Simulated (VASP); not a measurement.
# SnS2 (P6_3mc) in VASP: further runs, part 2 of 2

VASP 6.6.1. Earlier steps stand in the parts before.

## (3) Band structure, LDA, spin-orbit coupling, no magnetisation

File INCAR:

```
PREC     = Accurate       # precision mode
ENCUT    = 520            # plane-wave cutoff, eV
EDIFF    = 1E-7           # SCF threshold, eV
ISMEAR   = 0              # smearing method
SIGMA    = 0.02           # smearing width, eV
LREAL    = False          # projectors in reciprocal space
LASPH    = True           # aspherical terms in the spheres
NELM     = 100            # most SCF steps
ALGO     = Normal         # electronic algorithm
ISIF     = 2              # what is computed and relaxed
LWAVE    = False          # write WAVECAR
LCHARG   = False          # write CHGCAR
LNONCOLLINEAR= True           # non-collinear magnetism
MAGMOM   = 0 0 0 0 0 0 0 0 0 0 0 0 0 0 0 0 0 0 # initial moments
LORBIT   = 11             # projections on sites
LSORBIT  = True           # spin-orbit coupling
GGA_COMPAT= False        
NBANDS   = 68             # bands
KPAR     = 4
```

File KPOINTS:

```
Automatic mesh
0
Gamma
  6 6 2
```

File POSCAR:

```
SnS2
1.0
    3.6758468805      0.0000000000      0.0000000000
   -1.8379234402      3.1833767789      0.0000000000
    0.0000000000      0.0000000000     12.3389486200
Sn S
2 4
Direct
    0.6666666667      0.3333333333      0.1250100700
    0.3333333333      0.6666666667      0.6250100700
    0.0000000000      0.0000000000      0.5065878100
    0.0000000000      0.0000000000      0.0065878100
    0.3333333333      0.6666666667      0.2434041200
    0.6666666667      0.3333333333      0.7434041200
```

File KPOINTS_OPT:

```
path GMKGALHA,LM,KH
20
line-mode
reciprocal
 0.0000000000  0.0000000000  0.0000000000  G
 0.5000000000  0.0000000000  0.0000000000  M

 0.5000000000  0.0000000000  0.0000000000  M
 0.3333333333  0.3333333333  0.0000000000  K

 0.3333333333  0.3333333333  0.0000000000  K
 0.0000000000  0.0000000000  0.0000000000  G

 0.0000000000  0.0000000000  0.0000000000  G
 0.0000000000  0.0000000000  0.5000000000  A

 0.0000000000  0.0000000000  0.5000000000  A
 0.5000000000  0.0000000000  0.5000000000  L

 0.5000000000  0.0000000000  0.5000000000  L
 0.3333333333  0.3333333333  0.5000000000  H

 0.3333333333  0.3333333333  0.5000000000  H
 0.0000000000  0.0000000000  0.5000000000  A

 0.5000000000  0.0000000000  0.5000000000  L
 0.5000000000  0.0000000000  0.0000000000  M

 0.3333333333  0.3333333333  0.0000000000  K
 0.3333333333  0.3333333333  0.5000000000  H
```

Potentials or basis: VASP PAW LDA potentials, release 64 (Sn_d, S).

Launch:

```sh
> cat potpaw_LDA.64/Sn_d/POTCAR potpaw_LDA.64/S/POTCAR > POTCAR
> mpirun -np 4 vasp_ncl > vasp.out
```

OUTCAR:

```text
PREC = Accurate
   ENCUT = 520
   EDIFF = 1E-7
   ISMEAR = 0
   LREAL = False
   LASPH = True
   NELM = 100
   ISIF = 2
   LNONCOLLINEAR = True
   LORBIT = 11
   LSORBIT = True

 ion  position               nearest neighbor table
   1  0.667  0.333  0.125-   5 2.58   5 2.58   5 2.58   4 2.58   4 2.58   4 2.58
   2  0.333  0.667  0.625-   6 2.58   6 2.58   6 2.58   3 2.58   3 2.58   3 2.58
   3  0.000  0.000  0.507-   2 2.58   2 2.58   2 2.58
   4  0.000  0.000  0.007-   1 2.58   1 2.58   1 2.58
   5  0.333  0.667  0.243-   1 2.58   1 2.58   1 2.58
   6  0.667  0.333  0.743-   2 2.58   2 2.58   2 2.58

  LATTYP: Found a hexagonal cell.
 ALAT       =     3.6758468805
 C/A-ratio  =     3.3567634945

  Lattice vectors:

 A1 = (   3.6758468805,   0.0000000000,   0.0000000000)
 A2 = (  -1.8379234402,   3.1833767789,   0.0000000000)
 A3 = (   0.0000000000,   0.0000000000,  12.3389486200)

Analysis of symmetry for initial positions (statically):
=====================================================================
 Subroutine PRICEL returns:
 Original cell was already a primitive cell.

 Routine SETGRP: Setting up the symmetry group for a
 hexagonal supercell.

 Subroutine GETGRP returns: Found 12 space group operations
 (whereof  6 operations were pure point group operations)
 out of a pool of 24 trial point group operations.

The static configuration has the point symmetry C_3v.
 The point group associated with its full space group is C_6v.

Analysis of symmetry for dynamics (positions and initial velocities):
=====================================================================
 Subroutine PRICEL returns:
 Original cell was already a primitive cell.

 Routine SETGRP: Setting up the symmetry group for a
 hexagonal supercell.

 Subroutine GETGRP returns: Found 12 space group operations
[... 1141 lines left out ...]
      1.83792      1.06113      9.17283         0.000000      0.000000     -0.071081
 -----------------------------------------------------------------------------------
    total drift:                                0.000000     -0.000000     -0.000331

  FREE ENERGIE OF THE ION-ELECTRON SYSTEM (eV)
  ---------------------------------------------------
  free  energy   TOTEN  =       -30.1402097920 eV

  energy  without entropy=      -30.1402097920  energy(sigma->0) =      -30.14020979

 Spin-Orbit-Coupling matrix elements

 Ion:    1  E_soc:     -0.0914093
 l=   1
     0.0000000    -0.0090120    -0.0090456
    -0.0090120     0.0000000    -0.0090120
    -0.0090456    -0.0090120     0.0000000
 l=   2
     0.0000000    -0.0012365     0.0000000    -0.0012365    -0.0049945
    -0.0012365     0.0000000    -0.0037354    -0.0012237    -0.0012365
     0.0000000    -0.0037354     0.0000000    -0.0037354     0.0000000
    -0.0012365    -0.0012237    -0.0037354     0.0000000    -0.0012365
    -0.0049945    -0.0012365     0.0000000    -0.0012365     0.0000000
 l=   3
     0.0000000     0.0000000     0.0000000     0.0000000     0.0000000     0.0000000     0.0000000
     0.0000000     0.0000000     0.0000000     0.0000000     0.0000000     0.0000000     0.0000000
     0.0000000     0.0000000     0.0000000     0.0000000     0.0000000     0.0000000     0.0000000
     0.0000000     0.0000000     0.0000000     0.0000000     0.0000000     0.0000000     0.0000000
[... 89 lines left out ...]
 l=   2
     0.0000000     0.0000000     0.0000000     0.0000000     0.0000000
     0.0000000     0.0000000     0.0000000     0.0000000     0.0000000
     0.0000000     0.0000000     0.0000000     0.0000000     0.0000000
     0.0000000     0.0000000     0.0000000     0.0000000     0.0000000
     0.0000000     0.0000000     0.0000000     0.0000000     0.0000000
 l=   3
     0.0000000     0.0000000     0.0000000     0.0000000     0.0000000     0.0000000     0.0000000
     0.0000000     0.0000000     0.0000000     0.0000000     0.0000000     0.0000000     0.0000000
     0.0000000     0.0000000     0.0000000     0.0000000     0.0000000     0.0000000     0.0000000
     0.0000000     0.0000000     0.0000000     0.0000000     0.0000000     0.0000000     0.0000000
     0.0000000     0.0000000     0.0000000     0.0000000     0.0000000     0.0000000     0.0000000
     0.0000000     0.0000000     0.0000000     0.0000000     0.0000000     0.0000000     0.0000000
     0.0000000     0.0000000     0.0000000     0.0000000     0.0000000     0.0000000     0.0000000

 total charge

# of ion       s       p       d       tot
------------------------------------------
    1        1.038   1.063  10.140  12.241
    2        1.038   1.063  10.140  12.241
    3        1.364   2.317   0.000   3.680
    4        1.364   2.317   0.000   3.680
    5        1.364   2.317   0.000   3.681
    6        1.364   2.317   0.000   3.681
--------------------------------------------------
tot          7.532  11.393  20.281  39.205

 magnetization (x)

# of ion       s       p       d       tot
------------------------------------------
    1        0.000  -0.000   0.000   0.000
    2       -0.000   0.000   0.000  -0.000
    3        0.000  -0.000   0.000  -0.000
    4       -0.000   0.000   0.000  -0.000
    5        0.000   0.000   0.000   0.000
    6        0.000  -0.000   0.000  -0.000
--------------------------------------------------
tot          0.000   0.000   0.000   0.000

 magnetization (y)

# of ion       s       p       d       tot
------------------------------------------
    1        0.000   0.000   0.000   0.000
    2        0.000   0.000   0.000   0.000
    3        0.000   0.000   0.000   0.000
    4        0.000   0.000   0.000   0.000
    5        0.000   0.000   0.000   0.000
    6       -0.000   0.000   0.000  -0.000
--------------------------------------------------
tot         -0.000   0.000   0.000  -0.000

 magnetization (z)

# of ion       s       p       d       tot
------------------------------------------
    1       -0.000  -0.000   0.000  -0.000
    2       -0.000  -0.000  -0.000  -0.000
    3        0.000  -0.000   0.000  -0.000
    4        0.000  -0.000   0.000  -0.000
    5       -0.000  -0.000   0.000  -0.000
    6       -0.000  -0.000   0.000  -0.000
--------------------------------------------------
tot         -0.000  -0.000   0.000  -0.000
```

stdout:

```text
POSCAR found type information on POSCAR SnS
 POSCAR found :  2 types and       6 ions
 scaLAPACK will be used
 LDA part: xc-table for (Slater(with rela. corr.)+CA(PZ))
 , standard interpolation
 POSCAR, INCAR and KPOINTS ok, starting setup
 FFT: planning ... GRIDC
 FFT: planning ... GRID_SOFT
 FFT: planning ... GRID
 WAVECAR not read
 entering main loop
 Start KPOINTS_OPT (optional k-point list driver)
k-point batch [1-14\180]
k-point batch [15-28\180]
k-point batch [29-42\180]
k-point batch [43-56\180]
k-point batch [57-70\180]
k-point batch [71-84\180]
k-point batch [85-98\180]
k-point batch [99-112\180]
k-point batch [113-126\180]
k-point batch [127-140\180]
k-point batch [141-154\180]
k-point batch [155-168\180]
k-point batch [169-180\180]
```

Wall time 28 min (4 MPI ranks of Intel Xeon Platinum 8375C at 2.90GHz (Ice Lake), shared host); peak memory 0.71 GiB.

Results:

- Free energy: -30.1402 eV
- Pressure: -2.3 GPa
- Largest force: 0.071 eV/Å
- Valence electrons inside the program's atomic spheres: Sn 12.24; S 3.68

Forces in eV/Å, atoms in the order of the input:
```
Sn   0.000  0.000  0.001
Sn   0.000  0.000  0.001
S    0.000  0.000  0.070
S    0.000  0.000  0.070
S    0.000  0.000 -0.071
S    0.000  0.000 -0.071
```

Stress tensor (GPa, compression positive):
```
-2.57  0.00  0.00
 0.00 -2.57  0.00
 0.00  0.00 -1.76
```
